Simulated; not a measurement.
Structures of CrBrO: which is lowest?

Plane-wave DFT with scalar-relativistic PAW potentials, cutoff 420 eV, Γ-centred meshes chosen by cell and gap, Gaussian smearing with energies taken to zero width. Every cell was relaxed (cell and atoms) in a run of its own, within the symmetry of its start. Functional: PBE.

Relaxed structures (starts from databases or built by putting these elements on another compound's sites):
A. P4/mmm, 3 atoms in the computed cell, a = 3.917 Å, c = 3.569 Å; sites (symmetry × multiplicity) Cr 4/mmm × 1, Br 4/mmm × 1, O 4/mmm × 1; start: built
B. Pmmn, 6 atoms in the computed cell, a = 3.307 Å, b = 3.882 Å, c = 9.252 Å; sites (symmetry × multiplicity) Cr mm2 × 2, Br mm2 × 2, O mm2 × 2; start: database

**Question.** Rank them by energy. Could pressure change the order?

**Answer.**
```csv
structure,group,E − E(lowest) (meV/atom),V (Å³/atom),gap on mesh (eV)
B,Pmmn,0.0,19.80,0.53
A,P4/mmm,348,18.26,0.00
```

B is lowest, 348 meV/atom under A. A is denser by 1.54 Å³/atom, so pressure favours it: ΔE/ΔV, with ΔE in eV and 1 eV/Å³ = 160.2 GPa, gives about 36 GPa for equal enthalpy if both cells were rigid; at such pressures compression changes ΔV much, so this is a scale only. Without a dispersion term the weakly bound lowest cell is too large, so ΔV and this pressure are artefacts in part: a slight pressure closes the gap between layers first. Other structures may lie lower than all of these, and vibrations aren't counted.

Moments started parallel, and an antiferromagnetic order may lie lower. Magnetic cells started from one order each; another order can shift an energy by tens of meV per atom.

Of two timed runs behind this (PBE cell relaxation; inputs of 3 to 6 atoms), the shorter took 80 s of wall time and the longer 6 min, on one thread of Intel Xeon Platinum 8488C (Sapphire Rapids). Launch command: `dft run input.yaml --threads 1 --pin off --max-ram 2560MiB --backend cpu --events-out ev --progress --plain --runs-dir out`. The hosts were shared with other jobs. The program was a development build.
